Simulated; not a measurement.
What is wrong with this input? (Ti2O)

Intended: Ti2O, r2SCAN, plane waves and PAW. The input:

```yaml
crystal:
  lattice:
    - [2.9193980238, 0.0, 0.0]
    - [-1.4596990119, 2.5282728524, 0.0]
    - [0.0, 0.0, 4.713]
  atoms:
    - { symbol: Ti, position: [0.6666666667, 0.3333333333, 0.27874] }
    - { symbol: Ti, position: [0.3333333333, 0.6666666667, 0.72126] }
    - { symbol: O, position: [0.0, 0.0, 0.0] }
basis:
  ecutwfc: 500
kpoints:
  mp_grid: { grid: [18, 18, 10] }
hamiltonian:
  xc: r2scan
scf:
  occupations: { method: gaussian, width: 0.1 }
  max_iter: 2
  convergence: { accept_max_iter: true }
  initial_density: { chi_scale: 0, normalization: atom }
output:
  forces: true
  stress: true
  eigenvalues: true
```

Command:

```bash
dft run input.yaml --threads 1 --pin off --max-ram 2560MiB --backend cpu --events-out ev --progress --plain --runs-dir out
```

From the log (HF is the Harris–Foulkes energy, dr2 the density residual in eV):

```text
Warning: output.stress: scf.convergence.accept_max_iter lets an SCF close with its threshold on dr2 unmet. What such a close leaves in the stress no threshold then bounds, and a free energy that looks settled does not show it. To mend it, remove scf.convergence.accept_max_iter
Pseudopotential: Ti, paw, valence charge 12, recommended cutoff 500 eV (meta_gga)
Pseudopotential: O, paw, valence charge 6, recommended cutoff 500 eV (meta_gga)
Crystal: 3 atoms, lattice volume = 34.787 Å³
Basis set: ecut = 500 eV, 881 PW (Γ), exchange–correlation on 96×96×144 points (64 copies of the dense FFT grid, shifted against one another)
Bands: 19, of which v1, the nominal top of the filled ones, is band 15 counted from 1 (14 counted from 0)
Symmetry: 12 space group operations
Space group: P-3m1 (ITA 164), of the structure as read, at distance tolerance 3.3e-5 Å
k-points: 330 of 3240
PAW frozen core: Ti, regenerated for the run's functional (the file was generated under x = pbe(κ = 0.804, μ = 0.2195), c = pbe(β = 0.0667))
PAW frozen core: O, regenerated for the run's functional (the file was generated under x = pbe(κ = 0.804, μ = 0.2195), c = pbe(β = 0.0667))
Initial density: superposition of atomic densities
SCF iter   1: HF=-5581.737639 eV  Δρ=1.24e-1  dr2=5.63e0  dr2_τ=3.86e-1
SCF iter   2: F=-5580.331965 eV  HF=-5580.653215 eV  Δρ=4.43e-2  dr2=8.45e-1  dr2_τ=1.13e-1
stopped at the declared iteration budget: scf.max_iter = 2 spent with dr2 = 8.5e-1 eV against the standard gate 1.0e-7 eV (scf.convergence.accept_max_iter; the run is reported unconverged — every observable carries the unconverged density's error)
SCF 1 stopped at its iteration budget after 2 iterations (unconverged): F = -5580.331965 eV  dr2 = 8.45e-1
SCF stopped at the declared iteration budget after 2 iterations (unconverged)
the last check of whether an eigenvalue changes by more than its tolerance under the output density was not made (not_closed_by_the_thresholds)
Free energy (F): -5580.331965 eV
E sigma→0 (E₀):  -5580.330111 eV
Entropy (-TS):   -0.003708 eV (-1.236 meV/atom)
Fermi energy:    16.432920 eV
--- Forces (eV/Å), atoms counted from 1 ---
  atom   1  Ti    -0.00000000     0.00000000    -0.97699032
  atom   2  Ti     0.00000000    -0.00000000     0.97699032
  atom   3  O      0.00000000     0.00000000     0.00000000
--- Stress (GPa, compression-positive) ---
        9.874099       0.000000      -0.000000
       -0.000000       9.874099       0.000000
       -0.000000       0.000000      14.984372
  P = ⅓ Tr σ = 11.5775 GPa (115.775 kbar)
```

Question: Which fault does the input hold?
A. Spin-orbit coupling without non-collinear spin
B. An unconverged density accepted at the iteration limit
C. A functional's name that the program doesn't know
D. Fixed occupations on a metal
E. A charge on a gapped cell under fixed occupations

Answer: B. The numbers come from a density that isn't self-consistent. The cure is a higher limit and no acceptance.

Mended input, as a difference (which also takes the starting density of the reference run):

```diff
 scf:
-  max_iter: 2
-  convergence: { accept_max_iter: true }
-  initial_density: { chi_scale: 0, normalization: atom }
```

With the mended input the run converges and gives no gap, a largest force of 1.049 eV/Å.

The mended run took 14 s on 1 thread of Intel(R) Xeon(R) 6975P-C (Granite Rapids), with other jobs on the host, peak memory 0.6 GiB.